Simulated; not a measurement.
**Bi2PdPt: what symmetry allows forces and stress to be**

```yaml
crystal:
  lattice:
    - [4.58761, 0.00000, 0.00000]
    - [-2.29380, 3.97298, 0.00000]
    - [0.00000, 0.00000, 5.79323]
  atoms:
    - { symbol: Bi, position: [0.33333, 0.66667, 0.18204] }
    - { symbol: Bi, position: [0.66667, 0.33333, 0.81796] }
    - { symbol: Pd, position: [0.00000, 0.00000, 0.50000] }
    - { symbol: Pt, position: [0.00000, 0.00000, 0.00000] }
```

These are results of DFT PBE, scalar-relativistic, plane waves, PAW, not measurements.

Plane waves to 420 eV, a k mesh through Γ of 12×12×8 on the computed 4-atom cell and Gaussian smearing (0.10 eV); no spin polarisation.

This distorted cell has space group P-3m1, with 12 operations.

Question: Without a calculation: in which directions can each atom feel a force?

Answer: A force must be left unchanged by every operation that keeps its atom in place, so it lies in the space that those operations leave fixed. Atoms that the group maps onto each other feel forces of one size.
```json
{"atom": "Bi1", "site symmetry": "3m.", "operations at the site": "6", "equivalent to atom": "1", "allowed force (Cartesian)": "along (0.00, 0.00, 1.00)"}
{"atom": "Bi2", "site symmetry": "3m.", "operations at the site": "6", "equivalent to atom": "1", "allowed force (Cartesian)": "along (0.00, 0.00, 1.00)"}
{"atom": "Pd3", "site symmetry": "-3m.", "operations at the site": "12", "equivalent to atom": "3", "allowed force (Cartesian)": "none"}
{"atom": "Pt4", "site symmetry": "-3m.", "operations at the site": "12", "equivalent to atom": "4", "allowed force (Cartesian)": "none"}
```

That leaves 1 independent force component of 12. A relaxation in this cell that keeps the symmetry moves the atoms in these directions alone.

Question: And the stress tensor?

Answer: It must be invariant under the point group, which leaves 2 independent components: yz, xz, xy vanish; xx = yy.

Question: Do the computed values obey this?

Answer: Yes. Forces (eV/Å):
```
Bi1  0.000  0.000  1.620
Bi2  0.000  0.000 -1.620
Pd3  0.000  0.000  0.000
Pt4  0.000  0.000  0.000
```

Stress (GPa, compression positive, xx yy zz yz xz xy): -2.92 -2.92 -4.17 0.00 0.00 0.00. The program imposes the same operations on density, forces and stress, so this confirms the analysis and is no independent test of the calculation.

Spin–orbit coupling is left out, which can shift energies with elements as heavy as these.

Timing: the PBE single point behind this (4 atoms in its input) needed 21 s on one thread (processor not recorded). The command was `dft run input.yaml --threads 1 --pin off --max-ram 1331MiB --backend cpu --events-out ev --progress --plain --runs-dir out`. The program was a development build.
